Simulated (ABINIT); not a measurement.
# SnSe2 (P-3m1) in ABINIT: a series of runs

The runs below take SnSe2 through band structure, with PW91, SOGGA, BP86.

All numbers are computed with ABINIT 10.8.3 (patched build); they aren't measurements. Logs are shortened: lines on timing, memory, paths and dates and some standing lists are left out, and cuts for length are marked. The log counts tension as positive stress, the text compression.

**1. The crystal as given**

Symmetry: P-3m1, No. 164, trigonal system. The conventional cell has a = 3.811 Å, b = 3.811 Å, c = 6.136 Å, α = 90.00°, β = 90.00°, γ = 120.00°. Sn (site symmetry -3m) is surrounded by 6 Se at 2.68 Å. Around Se (site symmetry 3m) lie 3 Sn at 2.68 Å.

**2. Band structure, PW91**

run.abi

```
# Datasets: ground state, then fixed potential
ndtset 2

# Pseudopotentials
pp_dirpath "./"
pseudos "Sn.GGA_PBE-JTH_sp.xml, Se.GGA_PBE-JTH.xml"

# Structure
acell 3.811 3.811 6.136 Angstrom
rprim
     1.0000000000     0.0000000000     0.0000000000
    -0.5000000000     0.8660254038     0.0000000000
     0.0000000000     0.0000000000     1.0000000000
ntypat 2
znucl 50 34
natom 3
typat 1 2 2
xred
     0.0000000000     0.0000000000     0.0000000000
     0.6666666667     0.3333333333     0.7510000000
     0.3333333333     0.6666666667     0.2490000000

# Plane-wave basis
ecut 15.0
pawecutdg 30.0

# Exchange and correlation
ixc -109134

# Bands and occupations
occopt 3
tsmear 0.05 eV

# SCF cycle
nstep 100

# Output
iomode 3
prtwf 0
prteig 0
prtebands 0
enunit 1
prtden1 1

# Dataset 1
kptopt1 1
ngkpt1 8 8 5
nshiftk1 1
shiftk1 0.0 0.0 0.0
nband1 12
tolvrs1 1.0e-9

# Dataset 2: bands along G-M-K-G-A-L-H-A
iscf2 -2
getden2 1
nband2 16
nbdbuf2 2
tolwfr2 1.0e-12
kptopt2 -7
ndivsm2 5
prteig2 1
prtvol2 -3
kptbounds2
     0.0000000000     0.0000000000     0.0000000000
     0.5000000000     0.0000000000     0.0000000000
     0.3333333333     0.3333333333     0.0000000000
     0.0000000000     0.0000000000     0.0000000000
     0.0000000000     0.0000000000     0.5000000000
     0.5000000000     0.0000000000     0.5000000000
     0.3333333333     0.3333333333     0.5000000000
     0.0000000000     0.0000000000     0.5000000000
```

Potentials or basis: JTH PAW PBE v2.0 sp.

The run is started by

```console
$ abinit run.abi > log 2>&1
```

run.abo:

```text
.Version 10.8.3 of ABINIT
 DATASET    1 : space group P-3 m 1 (#164); Bravais hP (primitive hexag.)
================================================================================
 Values of the parameters that define the memory need for DATASET  1.
     intxc =       0    ionmov =       0      iscf =      17    lmnmax =      13
     lnmax =       5     mgfft =      45  mpssoang =       3    mqgrid =    3001
     natom =       3  nloc_mem =       2    nspden =       1   nspinor =       1
    nsppol =       1      nsym =      12    n1xccc =       1    ntypat =       2
    occopt =       3   xclevel =       2
       mpw =        1460          nfft =       32805          nkpt =          40
 PAW method is used; the additional fine FFT grid is defined by:
   mgfftf=        60    nfftf =     77760
================================================================================
================================================================================

 DATASET    2 : space group P-3 m 1 (#164); Bravais hP (primitive hexag.)
================================================================================
 Values of the parameters that define the memory need for DATASET  2.
     intxc =       0    ionmov =       0      iscf =      -2    lmnmax =      13
     lnmax =       5     mgfft =      45  mpssoang =       3    mqgrid =    3001
     natom =       3  nloc_mem =       2    nspden =       1   nspinor =       1
    nsppol =       1      nsym =      12    n1xccc =       1    ntypat =       2
    occopt =       3   xclevel =       2
       mpw =        1466          nfft =       32805          nkpt =          56
 PAW method is used; the additional fine FFT grid is defined by:
   mgfftf=        60    nfftf =     77760
================================================================================
================================================================================

--------------------------------------------------------------------------------
------------- Echo of variables that govern the present computation ------------
--------------------------------------------------------------------------------
 -outvars: echo values of preprocessed input variables --------
            acell      7.2017462658E+00  7.2017462658E+00  1.1595359509E+01 Bohr
              amu      1.18710000E+02  7.89600000E+01
             ecut      1.50000000E+01 Hartree
           enunit           1
           getden1          0
           getden2          1
             iscf1         17
             iscf2         -2
              ixc     -109134
           jdtset        1    2
           kptopt1          1
           kptopt2         -7
         kptrlatt        8    0    0      0    8    0      0    0    5
          kptrlen1     5.76139701E+01
          kptrlen2     3.00000000E+01
            natom           3
            nband1         12
            nband2         16
           nbdbuf1          0
           nbdbuf2          2
           ndtset           2
           ndivsm1          0
           ndivsm2          5
            ngfft          27      27      45
          ngfftdg          36      36      60
             nkpt1         40
             nkpt2         56
            nstep         100
             nsym          12
           ntypat           2
           occopt           3
        pawecutdg      3.00000000E+01 Hartree
         pawxcdev           0
        prtebands           0
           prteig1          0
           prteig2          1
           prtvol1          0
           prtvol2         -3
            prtwf           0
            rprim      1.0000000000E+00  0.0000000000E+00  0.0000000000E+00
                      -5.0000000000E-01  8.6602540380E-01  0.0000000000E+00
                       0.0000000000E+00  0.0000000000E+00  1.0000000000E+00
           shiftk1     0.00000000E+00  0.00000000E+00  0.00000000E+00
           shiftk2     5.00000000E-01  5.00000000E-01  5.00000000E-01
          spgroup         164
           tolvrs1     1.00000000E-09
           tolvrs2     0.00000000E+00
           tolwfr1     0.00000000E+00
           tolwfr2     1.00000000E-12
           tsmear      1.83746611E-03 Hartree
            typat      1  2  2
           useylm           1
           xangst      0.0000000000E+00  0.0000000000E+00  0.0000000000E+00
                       1.9055000000E+00  1.1001409380E+00  4.6081360000E+00
                       3.9252476502E-17  2.2002818759E+00  1.5278640000E+00
            xcart      0.0000000000E+00  0.0000000000E+00  0.0000000000E+00
                       3.6008731329E+00  2.0789650726E+00  8.7081149909E+00
                       7.4176430353E-17  4.1579301453E+00  2.8872445176E+00
[... 239 lines left out ...]
 getcut: wavevector=  0.0000  0.0000  0.0000  ngfft=  36  36  60
         ecut(hartree)=     30.000   => boxcut(ratio)=   2.02740
--------------------------------------------------------------------------------

================================================================================
 Non-SCF case, kpt    1 (  0.00000  0.00000  0.00000), residuals and eigenvalues=
  6.57E-13  4.74E-13  1.98E-13  4.07E-13  9.33E-13  2.51E-13  4.08E-13  9.38E-13
  5.59E-13  2.32E-13  7.44E-13  2.33E-13  4.37E-13  7.09E-13  2.78E-11  3.67E-06
 -5.0296E-01 -4.3755E-01 -2.1181E-01 -1.2494E-02 -1.2494E-02 -2.8383E-03
 -2.8383E-03  1.2812E-02  5.0528E-02  1.2199E-01  1.8320E-01  1.8320E-01
  3.1229E-01  3.4198E-01  3.4198E-01  3.6528E-01
 Non-SCF case, kpt    2 (  0.05556  0.00000  0.00000), residuals and eigenvalues=
  5.53E-13  9.77E-13  7.34E-13  3.72E-13  5.15E-13  6.61E-13  1.11E-13  1.33E-13
  1.24E-13  8.70E-13  5.51E-13  3.62E-13  7.75E-13  9.89E-13  2.69E-10  1.62E-06
 -5.0181E-01 -4.3689E-01 -2.1154E-01 -2.9688E-02 -1.9553E-02 -8.1846E-03
  1.6997E-03  1.3529E-02  6.3037E-02  1.3019E-01  1.7857E-01  1.8561E-01
[... 311 lines left out ...]
 -1.0770E-02  9.6490E-04  1.0251E-01  1.4429E-01  1.8551E-01  1.8768E-01
  2.8464E-01  3.1749E-01  3.3297E-01  3.6720E-01
 Non-SCF case, kpt   55 (  0.03030  0.03030  0.50000), residuals and eigenvalues=
  9.79E-13  5.45E-13  1.78E-13  9.30E-13  7.53E-13  8.95E-13  2.56E-13  3.47E-13
  8.15E-13  2.64E-13  8.38E-14  1.83E-13  3.95E-13  6.38E-13  8.63E-13  5.31E-11
 -4.9570E-01 -4.4924E-01 -1.7930E-01 -6.1629E-02 -2.2758E-02 -1.9942E-02
 -2.7924E-03  2.9409E-03  1.0207E-01  1.2833E-01  1.7558E-01  1.7630E-01
  3.0587E-01  3.1481E-01  3.2434E-01  3.6124E-01
 Non-SCF case, kpt   56 (  0.00000  0.00000  0.50000), residuals and eigenvalues=
  1.80E-13  2.78E-13  8.28E-13  4.52E-13  3.24E-13  2.48E-13  3.66E-13  2.23E-13
  9.37E-13  2.18E-13  1.34E-13  2.65E-13  3.19E-13  1.81E-13  7.16E-13  3.93E-09
 -4.9671E-01 -4.4993E-01 -1.7827E-01 -6.2087E-02 -1.5777E-02 -1.5777E-02
  2.7711E-03  2.7711E-03  1.0070E-01  1.2032E-01  1.7291E-01  1.7291E-01
  3.1280E-01  3.2154E-01  3.2154E-01  3.4788E-01

--- !ResultsGS
iteration_state: {dtset: 2, }
comment   : Summary of ground state results
lattice_vectors:
- [  7.2017463,   0.0000000,   0.0000000, ]
- [ -3.6008731,   6.2368952,   0.0000000, ]
- [  0.0000000,   0.0000000,  11.5953595, ]
lattice_lengths: [   7.20175,    7.20175,   11.59536, ]
lattice_angles: [ 90.000,  90.000, 120.000, ] # degrees, (23, 13, 12)
lattice_volume:   5.2082339E+02
convergence: {deltae:  0.000E+00, res2:  0.000E+00, residm:  9.991E-13, diffor:  0.000E+00, }
etotal    :  -2.28481713E+01
entropy   :   0.00000000E+00
fermie    :   2.73165180E-02
cartesian_stress_tensor: null
pressure_GPa: null
xred      :
- [  0.0000E+00,   0.0000E+00,   0.0000E+00, Sn]
- [  6.6667E-01,   3.3333E-01,   7.5100E-01, Se]
- [  3.3333E-01,   6.6667E-01,   2.4900E-01, Se]
cartesian_forces: null
force_length_stats: {min: null, max: null, mean: null, }
...

 Integrated electronic density in atomic spheres:
 ------------------------------------------------
 Atom  Sphere_radius  Integrated_density
    1        2.70162          2.51217493
    2        2.21132          3.95226061
    3        2.21132          3.95226061

================================================================================

 ----iterations are completed or convergence reached----

 Mean square residual over all n,k,spin=   49.753E-14; max=  99.911E-14
 reduced coordinates (array xred) for    3 atoms
       0.000000000000      0.000000000000      0.000000000000
       0.666666666667      0.333333333333      0.751000000000
       0.333333333333      0.666666666667      0.249000000000

 cartesian coordinates (angstrom) at end:
    1      0.00000000000000     0.00000000000000     0.00000000000000
    2      1.90550000000000     1.10014093796060     4.60813600000000
    3      0.00000000000000     2.20028187592120     1.52786400000000
 length scales=  7.201746265835  7.201746265835 11.595359508570 bohr
              =  3.811000000000  3.811000000000  6.136000000000 angstroms
 Eigenvalues (   eV  ) for nkpt=  56  k points:
 kpt#   1, nband= 16, wtk=  1.00000, kpt=  0.0000  0.0000  0.0000 (reduced coord)
 -13.68627  -11.90639   -5.76368   -0.33999   -0.33999   -0.07723   -0.07723    0.34865
   1.37493    3.31959    4.98524    4.98524    8.49798    9.30564    9.30564    9.93974
 kpt#   2, nband= 16, wtk=  1.00000, kpt=  0.0556  0.0000  0.0000 (reduced coord)
 -13.65503  -11.88827   -5.75622   -0.80784   -0.53207   -0.22272    0.04625    0.36815
   1.71534    3.54257    4.85919    5.05080    8.62932    8.91332    9.35513    9.93667
 kpt#   3, nband= 16, wtk=  1.00000, kpt=  0.1111  0.0000  0.0000 (reduced coord)
 -13.56219  -11.83607   -5.74154   -1.59315   -0.84909   -0.67929    0.17011    0.36227
   2.29502    3.94751    4.73487    5.22771    8.23614    8.84609    9.47455    9.77087
 kpt#   4, nband= 16, wtk=  1.00000, kpt=  0.1667  0.0000  0.0000 (reduced coord)
 -13.41058  -11.75639   -5.74542   -2.37096   -1.23455   -1.18411    0.22164    0.31022
   2.62231    4.04181    5.18041    5.45926    7.63948    8.67696    9.62993    9.94465
 kpt#   5, nband= 16, wtk=  1.00000, kpt=  0.2222  0.0000  0.0000 (reduced coord)
 -13.20549  -11.66100   -5.81593   -3.02280   -1.77514   -1.50400    0.20408    0.21331
   2.47874    4.20451    5.66864    5.80671    7.15879    8.55406    9.88945   10.03294
 kpt#   6, nband= 16, wtk=  1.00000, kpt=  0.2778  0.0000  0.0000 (reduced coord)
 -12.95582  -11.56756   -6.00493   -3.47958   -2.22908   -1.78757    0.02748    0.16906
[... 137 lines left out ...]
 -13.09184  -11.97315   -5.39062   -2.42339   -1.90445   -1.29870   -0.62466   -0.28285
   2.61686    4.58664    5.95036    6.06400    6.98925    8.51865    9.62259    9.74058
 kpt#  53, nband= 16, wtk=  1.00000, kpt=  0.0909  0.0909  0.5000 (reduced coord)
 -13.27299  -12.08346   -5.13692   -1.88465   -1.48583   -1.25177   -0.47296   -0.10680
   2.71213    4.29947    5.49361    5.61334    7.27984    8.62031    9.42057    9.75527
 kpt#  54, nband= 16, wtk=  1.00000, kpt=  0.0606  0.0606  0.5000 (reduced coord)
 -13.40672  -12.16981   -4.96947   -1.67072   -1.03080   -0.92578   -0.29308    0.02626
   2.78957    3.92642    5.04798    5.10692    7.74535    8.63931    9.06064    9.99207
 kpt#  55, nband= 16, wtk=  1.00000, kpt=  0.0303  0.0303  0.5000 (reduced coord)
 -13.48857  -12.22457   -4.87900   -1.67702   -0.61927   -0.54264   -0.07598    0.08003
   2.77755    3.49197    4.77777    4.79731    8.32317    8.56630    8.82566    9.82981
 kpt#  56, nband= 16, wtk=  1.00000, kpt=  0.0000  0.0000  0.5000 (reduced coord)
 -13.51612  -12.24330   -4.85095   -1.68947   -0.42932   -0.42932    0.07541    0.07541
   2.74010    3.27405    4.70512    4.70512    8.51164    8.74964    8.74964    9.46635

== END DATASET(S) ==============================================================
================================================================================

 -outvars: echo values of variables after computation  --------
            acell      7.2017462658E+00  7.2017462658E+00  1.1595359509E+01 Bohr
           etotal1    -2.2848171310E+01
            fcart1     4.9851709549E-29  8.6345693781E-29 -0.0000000000E+00
                       1.9940683819E-28  1.7269138756E-28 -1.6293377382E-02
                      -2.4925854774E-28 -2.5903708134E-28  1.6293377382E-02
            rprim      1.0000000000E+00  0.0000000000E+00  0.0000000000E+00
                      -5.0000000000E-01  8.6602540380E-01  0.0000000000E+00
                       0.0000000000E+00  0.0000000000E+00  1.0000000000E+00
           strten1    -1.7704386652E-04 -1.7704386671E-04 -2.2376063684E-04
                       0.0000000000E+00  0.0000000000E+00  0.0000000000E+00
           xangst      0.0000000000E+00  0.0000000000E+00  0.0000000000E+00
                       1.9055000000E+00  1.1001409380E+00  4.6081360000E+00
                       3.9252476502E-17  2.2002818759E+00  1.5278640000E+00
             xred      0.0000000000E+00  0.0000000000E+00  0.0000000000E+00
                       6.6666666667E-01  3.3333333333E-01  7.5100000000E-01
                       3.3333333333E-01  6.6666666667E-01  2.4900000000E-01
 Calculation completed.
```

It took 55 s on 1 thread of Arm Neoverse V1, shared host; peak memory 0.12 GiB.

Results:

| Property | Result |
| --- | --- |
| Free energy | -621.7304 eV |
| Largest force | 0.838 eV/Å |
| Band gap on the k mesh | 0.75 eV, indirect (least direct gap 1.03 eV) |
| Valence electrons inside the program's atomic spheres | Sn 2.51; Se 3.95 |

Forces on the atoms (eV/Å):
```
Sn   0.000  0.000  0.000
Se   0.000  0.000 -0.838
Se   0.000  0.000  0.838
```

Levels at the corners of the path, in eV from the valence-band top:
```csv
point,band 4,band 5,band 6,band 7,band 8,band 9,band 10,band 11,band 12,band 13
Γ,-0.73,-0.73,-0.47,-0.47,-0.04,0.99,2.93,4.60,4.60,8.11
M,-4.54,-2.95,-2.72,-1.27,-0.38,1.07,3.76,5.41,5.43,7.23
K,-3.78,-3.78,-3.41,-1.59,-1.59,1.34,6.62,6.62,7.15,7.44
Γ,-0.73,-0.73,-0.47,-0.47,-0.04,0.99,2.93,4.60,4.60,8.11
A,-2.08,-0.82,-0.82,-0.31,-0.31,2.35,2.88,4.32,4.32,8.12
L,-4.98,-2.56,-2.04,-0.92,-0.77,0.78,4.26,4.80,5.81,6.30
H,-4.28,-4.28,-3.78,-0.43,-0.43,2.46,4.70,4.70,6.18,8.26
A,-2.08,-0.82,-0.82,-0.31,-0.31,2.35,2.88,4.32,4.32,8.12
```

Caveat: the cutoff is too short for stress, so the log's stress isn't used; the PAW data sets were made with another functional, which shifts forces and pressure a little; spin-orbit coupling is left out, which moves the levels of the heavy elements; this set keeps more shells in the core, which shifts pressures and gaps; an odd mesh through Γ misses points on the zone boundary, where band edges often lie; this functional lacks dispersion, which binds the layers, so the pressure and a relaxed spacing across them are unreliable.

(Continued in part 2 of 2.)
